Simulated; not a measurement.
The calculation used an electronic-structure code, DFT PBE, scalar-relativistic, plane waves, PAW. Settings: cutoff 420 eV, Γ-centred meshes spaced at most about 0.3 Å⁻¹, and about 0.25 Å⁻¹ or finer for metals (2π included), Gaussian smearing. No spin polarisation.

All energies are static (0 K, no zero-point motion).

Two forms of SrSi6 were relaxed alike.

A. Space group P6/mmm (No. 191), hexagonal, a = 6.827 Å, c = 5.008 Å. Sr is surrounded by 12 Si at 3.38 Å; Si has 3 Si at 2.27–2.29 Å and 2 Sr at 3.38 Å.

B. Space group Fm-3m (No. 225), cubic, a = 10.029 Å. Around Sr lie 6 Si at 3.28 Å; Si is surrounded by 4 Si at 2.46 Å and 1 Sr at 3.28 Å.

Question: Which form is favoured at zero pressure, and by what margin per atom?

Answer: A is lower, by 61 meV/atom. A has space group P6/mmm (No. 191), 28.9 Å³/atom and no gap on its mesh; B has space group Fm-3m (No. 225), 36.0 Å³/atom and a gap of 1.46 eV. Counting Si atoms around Sr (those within 1.25 times the shortest such distance or 1.15 times the sum of covalent radii), A has Sr 12 and B has Sr 6. A holds Si–Si nets (shortest 2.27 Å); B holds Si–Si units of three or more atoms (shortest 2.46 Å). The denser one is the lower, and pressure would at first widen the difference. Even the lower one lies +0.25 eV/atom against the reference forms of the elements (uncorrected), so neither is stable at this level. Both come from invented guesses. The lowest form computed isn't among them: it has space group Cmcm (No. 63), 19.4 Å³/atom, is reached from a Materials Project cell and lies 0.34 eV/atom below the best shown.

Kohn–Sham gaps at this level usually fall short of measured ones. Cells relaxed within their symmetry can be saddle points. Some candidate types were left out of the draw beforehand, so a known form may be missing.
